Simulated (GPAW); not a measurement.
Runs of GPAW 26.7.0 on ZnS (Wurtzite-2H). Symmetry: P6_3mc, No. 186, hexagonal system. Conventional cell: a = 3.811 Å, b = 3.811 Å, c = 6.234 Å, α = 90.00°, β = 90.00°, γ = 120.00°. Around Zn (site symmetry 3m) lie 4 S at 2.31 to 2.40 Å. Around S (site symmetry 3m) lie 4 Zn at 2.31 to 2.40 Å. 

| task | level | potentials or basis | cell | k mesh | optimizer | fmax | max steps | convergence | target pressure | gap on the mesh (eV) | pressure (GPa) | relaxed volume (Å³/atom) | largest force (eV/Å) |
| --- | --- | --- | --- | --- | --- | --- | --- | --- | --- | --- | --- | --- | --- |
| relaxation of cell and atoms | PBEsol | PAW data sets generated in the run's folder for this functional, pw | relaxed | 5 × 5 × 3 | BFGS | 0.02 eV/Å | 60 | density=1e-05 forces=0.0001 | - | 2.16 | 0.1 | 19.21 | 0.02 |
| relaxation of cell and atoms | PBEsol | PAW data sets generated in the run's folder for this functional, pw | relaxed to 10 GPa | 5 × 5 × 3 | BFGS | 0.02 eV/Å | 60 | density=1e-05 forces=0.0001 | 10 GPa | 2.59 | 9.9 | - | 0.01 |
| relaxation of cell and atoms | PBEsol | PAW data sets generated in the run's folder for this functional, pw | relaxed to 20 GPa | 5 × 5 × 3 | BFGS | 0.02 eV/Å | 60 | density=1e-05 forces=0.0001 | 20 GPa | 2.91 | 20.1 | - | - |
| relaxation of cell and atoms | revPBE+D3 | the program's PAW data sets (release 1.2.1) made for this functional, pw | relaxed | 6 × 6 × 3 | LBFGS | 0.02 eV/Å | 100 | - | - | (b) | 0.0 | 19.29 | 0.01 |
| band structure | C09-vdW | GPAW PAW data sets (gpaw-data 1.2.1), pw | as given | 6 × 6 × 3 | - | - | - | - | - | 2.20 | - | - | 0.33 |
| relaxation of cell and atoms | PBEsol | PAW data sets generated in the run's folder for this functional, pw | relaxed to 30 GPa | 5 × 5 × 3 | BFGS | 0.02 eV/Å | 60 | density=1e-05 forces=0.0001 | 30 GPa | (a) | 30.0 | - | 0.01 |
| band structure | M06-L | GPAW PAW data sets (gpaw-data 1.2.1), pw | as given | 6 × 6 × 3 | - | - | - | - | - | 2.78 | 2.4 | - | 0.39 |
| band structure | LDA | JTH PAW 2.0, LDA, pw | as given | 6 × 6 × 3 | - | - | - | - | - | 1.98 | -4.4 | - | 0.30 |

Alike in all rows: no spin polarisation; cutoff (eV) 600; smearing fermi-dirac 0.05 eV.

Q: Estimate the missing entries.

A: (a) 2.97; (b) 2.40.

Caveats: the real-space grid changes only in steps as the cell moves (some runs); the volume moved by over 15 % at a fixed basis, so the end points are rough (some runs); an odd mesh through Γ misses points on the zone boundary, where band edges often lie (some runs); the PAW data sets were made with another functional, which shifts forces and pressure a little (some runs); the program truncates these outside data sets (some runs).

Runs at the PBE level aren't shown here.

Wall times with 4 atoms in the input: C09-vdW band structure, 90 s; LDA band structure, 1.8 min; revPBE+D3 cell relaxation, 2.8 min; PBEsol cell relaxation (4 runs), 3.1 to 3.8 min each; M06-L band structure, 9.5 min. They ran on one thread of various AMD EPYC, Arm Neoverse and Intel Xeon processors. This isn't a like-for-like benchmark. The hosts were shared with other jobs.
